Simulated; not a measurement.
# CeTe3

Level of theory: DFT, PBE, scalar-relativistic, no spin polarisation; plane waves to 420 eV with PAW datasets, 6×8×8 k-mesh, Gaussian smearing of 0.05 eV. The datasets are the program's generated set soft_2.

```
CELL_PARAMETERS angstrom
4.41331 0.00000 0.00000
0.00000 13.41715 2.21937
0.00000 -13.41715 2.21937
ATOMIC_POSITIONS crystal
Ce 0.75000 0.09231 0.74945
Ce 0.25000 0.74945 0.09231
Te 0.25000 0.00204 0.83970
Te 0.75000 0.83970 0.00204
Te 0.25000 0.33964 0.50211
Te 0.75000 0.50211 0.33964
Te 0.75000 0.21477 0.62698
Te 0.25000 0.62698 0.21477
```

The chain of runs began from a cell as deposited in COD, expanded in volume. The relaxation changed the space group from Ama2 to Cmcm (read at 0.02 Å), so the results may not describe the measured structure.

The run above is the reference. The same cell was run again with other input settings; several of them aren't fit for production, so the rows show the settings' effect and aren't properties of the material.

```tsv
keys changed	outcome	ΔE (meV/atom)	P (GPa)	gap on the mesh (eV)	cell moment (μB)	largest force component (eV/Å)	SCF iterations	rough core-seconds	new warnings
none (reference)	converged	0.0	0.0	metal	–	0.001	–	–	–
scf.algorithm: "direct_min"; kpoints.mp_grid.shift: [0.5, 0.5, 0.5]	converged	4.2	0.1	metal	–	0.033	9	500	–
basis.ecutrho_ratio: 4 → 6; hamiltonian.hubbard: {"sites": [{"species": "Ce", "l": "f", "u_eff": 4.0}], "double_counting": "fll"}	converged	–	0.8	metal	–	0.117	36	500	filled band counts differ across k points
scf.occupations.width: 0.05 → 0.001; basis.ecutwfc: 420 → "350 eV"	converged	2.2	0.0	metal	–	0.005	11	80	cutoff below recommended
hamiltonian.hubbard: {"sites": [{"species": "Ce", "l": "f", "u_eff": 3.0}], "double_counting": "fll"}	converged	–	0.6	metal	–	0.092	40	700	filled band counts differ across k points
```

ΔE is the energy with the smearing extrapolated to zero. It is left out where the change alters the Hamiltonian or the spin treatment. The varied runs start from atomic densities (corrected by the program's trained start where that serves), with the default search for lower states unless a row changes it.

Problem. What happens with these changes: basis.ecutwfc: 420 → "58.8 Ry"; scf.convergence.dr2_threshold: 1e-06; scf.initial_density.chi_scale: 0.1?

Solution. outcome converged, ΔE (meV/atom) -0.9, P (GPa) 0.0, gap on the mesh (eV) metal, largest force component (eV/Å) 0.001, SCF iterations 13, rough core-seconds 400, new warnings force scf threshold loose; stress scf threshold loose.

Problem. What happens with these changes: hamiltonian.xc: "pbe" → "lda"?

Solution. outcome converged, P (GPa) -3.8, gap on the mesh (eV) metal, largest force component (eV/Å) 0.208, SCF iterations 10, rough core-seconds 90.

Of the reference: For elements this heavy, spin–orbit coupling would shift levels and gaps; it isn't included here. Spin polarisation wasn't allowed in this run, so with an open shell this may not be the ground state. The structure is built of weakly bound layers, and this functional has no dispersion term, so their spacing and all that hangs on it (volume, the soft elastic constants, low modes, dielectric constants) are poorly given.

Hardware for the timed runs behind this: 4 threads of Intel Xeon Platinum 8375C (Ice Lake). The hosts were shared with other jobs. The program was a development build.
